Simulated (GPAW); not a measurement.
B2W:

```
W B
1.0
     3.02000    0.00000    0.00000
    -1.51000    2.61540    0.00000
     0.00000    0.00000    3.05000
W B
1 2
Direct
  0.00000 0.00000 0.00000
  0.66667 0.33333 0.50000
  0.33333 0.66667 0.50000
```

```yaml
Program: GPAW 26.7.0
Task: relaxation of cell and atoms
Functional: PBEsol
Dispersion: D4
Potentials_or_basis: PAW data sets generated in the run's folder for this functional
Cutoff: 800 eV
Basis: pw
k_mesh: 7 × 7 × 6
Occupations: fermi-dirac, width 0.05 eV
Spin: no spin polarisation
```

At the start: pressure 23.1 GPa; volume 8.03 Å³/atom.

Where does the relaxation end?

Over 8 steps the energy falls by 45.4 meV/atom and the volume is 8.52 Å³/atom (+6.1 %); space group P6/mmm (No. 191, to 0.05 Å).

Step by step:
```tsv
step	energy change (eV)	largest force (eV/Å)	pressure (GPa)	volume (Å³)
1	0.0000	0.0000	23.11	24.09
2	-0.0554	0.0000	15.88	24.49
3	-0.1206	0.0000	-0.32	25.54
4	-0.1235	0.0000	-1.51	25.62
5	-0.1301	0.0000	-2.80	25.73
6	-0.1346	0.0000	-2.17	25.70
7	-0.1362	0.0000	-0.70	25.61
8	-0.1363	0.0000	-0.12	25.57
```

Final structure:
```
W B
1.0
     3.02692    0.00000    0.00000
    -1.51346    2.62139    0.00000
     0.00000    0.00000    3.22217
W B
1 2
Cartesian
  0.0000 0.0000 0.0000
  1.5135 0.8738 1.6111
  0.0000 1.7476 1.6111
```

Caveat: the real-space grid changes only in steps as the cell moves; pairwise dispersion overbinds metals, which lowers pressure and volume.

The PBEsol+D4 cell relaxation behind this (3 atoms in its input) took 2 min of wall time on one thread of Intel Xeon 6975P-C (Granite Rapids). The host was shared with other jobs, which can slow a run.
